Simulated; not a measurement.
## Which of these structures of LaSb lies lowest?

Method: DFT, r2SCAN, all-electron LAPW, scalar-relativistic.

Each cell is taken as listed (from a database or a relaxation; residual pressures are under 0.6 GPa and forces under 0.08 eV/Å), on meshes of about 0.2 Å⁻¹ spacing; energies are extrapolated to zero smearing, with no zero-point or thermal terms. Other structures, the observed one among them, may be missing from this set and lie lower. No run is spin-polarised.

Spin–orbit coupling is left out, though it moves levels of the heavy atoms by tenths of an eV or more.

(1) Order the structures by energy per atom, lowest first, and give the differences.
A.
```cif
data_structure
_symmetry_space_group_name_H-M 'Fm-3m'
_symmetry_Int_Tables_number 225
_cell_length_a 6.5624
_cell_length_b 6.5624
_cell_length_c 6.5624
_cell_angle_alpha 90.000
_cell_angle_beta 90.000
_cell_angle_gamma 90.000
_cell_volume 282.61
loop_
_atom_site_label
_atom_site_type_symbol
_atom_site_symmetry_multiplicity
_atom_site_Wyckoff_symbol
_atom_site_fract_x
_atom_site_fract_y
_atom_site_fract_z
_atom_site_occupancy
La1 La 4 a 0.00000 0.00000 0.00000 1
Sb1 Sb 4 b 0.50000 0.00000 0.00000 1
```
(MP-relaxed cell mp-1065; 9×9×9 mesh on the primitive cell, smearing 0.05 eV, P = 0.0 GPa)
B.
```
La Sb
1.0
     4.17050    0.00000    0.00000
     0.00000    4.17050    0.00000
     0.00000    0.00000    3.50371
La Sb
1 1
Cartesian
  0.0000 0.0000 0.0000
  2.0852 2.0852 1.7519
```
(MP-relaxed cell mp-10177; 9×9×10 mesh on the primitive cell, smearing 0.08 eV, P = 0.1 GPa)

Results:

(1) A (0 meV/atom), B (318 meV/atom).

Timing: of two timed runs behind this (inputs of 2 atoms), the shorter took 41 s of wall time and the longer 63 s, on one thread of Arm Neoverse V1 (where recorded). Launch command of the longer: `dft run input.yaml --threads 1 --pin off --max-ram 2048MiB --backend cpu --events-out ev --progress --plain --runs-dir out`. Some hosts were shared, so the times are rough. The program was a development build.
